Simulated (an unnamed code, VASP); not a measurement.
This is a calculation of Ir for VASP 6.6.1.

INCAR

```
SYSTEM = Ir
  PREC = Accurate
  ENCUT = 520
  EDIFF = 1E-7
  ISMEAR = -1
  SIGMA = 0.05
  LREAL = .FALSE.
  LASPH = .TRUE.
  NELM = 80
  ALGO = Normal
  ISIF = 2
  LWAVE = .FALSE.
  LCHARG = .FALSE.
  GGA = PE
  NBANDS = 16
```

The input KPOINTS:

```
Automatic mesh
0
G
  11 11 6
  0 0 0
```

The input POSCAR:

```
Ir
1.0
    2.7141925539      0.0000000000      0.0000000000
   -1.3570962769      2.3505597024      0.0000000000
    0.0000000000      0.0000000000      4.4019813909
Ir
2
Direct
    0.3333333333      0.6666666667      0.2500000000
    0.6666666667      0.3333333333      0.7500000000
```

Potentials or basis: VASP PAW PBE potentials, release 64 (Ir).

Command:

```sh
$ cat potpaw_PBE.64/Ir/POTCAR > POTCAR
$ mpirun -np 1 vasp_std > vasp.out
```

Task: Translate it to the unnamed code. Potentials there: unnamed-code PAW.

Result: As run (the cutoff follows the program's own potentials):

The input input.yaml:

```yaml
crystal:
  lattice:
    - [2.7141925539, 0.0, 0.0]
    - [-1.3570962769, 2.3505597024, 0.0]
    - [0.0, 0.0, 4.4019813909]
  atoms:
    - { symbol: Ir, position: [0.3333333333, 0.6666666667, 0.25] }
    - { symbol: Ir, position: [0.6666666667, 0.3333333333, 0.75] }
hamiltonian:
  xc: pbe
  pseudopotentials: { kind: paw }
kpoints:
  mp_grid: { grid: [11, 11, 6] }
scf:
  occupations: { method: fermi_dirac, width: 0.05 }
output:
  forces: true
  stress: true
  eigenvalues: true
```

Potentials or basis: unnamed-code PAW.

Launch:

```sh
$ dft run input.yaml --threads 2 --pin off --max-ram 5120MiB --backend cpu --events-out ev --progress --plain --runs-dir out
```

Both were run:

|  | VASP | unnamed code | unnamed code less VASP |
| --- | --- | --- | --- |
| gap on the k mesh at the Fermi level (eV) | none | none | - |
| pressure (GPa) | 14.6 | 14.0 | -0.66 |

A gap of «none» marks a metal or a gap that the smearing closes. The two sets of potentials don't hold the same shells in valence.

The runs have no spin-orbit coupling, so splittings on Ir are missing.

Cost of the runs:

- unnamed code: 1.2 s of wall time on 2 threads of an Intel Xeon at 2.7 GHz, started by `dft run input.yaml --threads 2 --pin off --max-ram 5120MiB --backend cpu --events-out ev --progress --plain --runs-dir out`.

Each run was timed once on a host shared with other jobs, which can slow it. A run may also have computed things that aren't shown. The unnamed code was a development build.
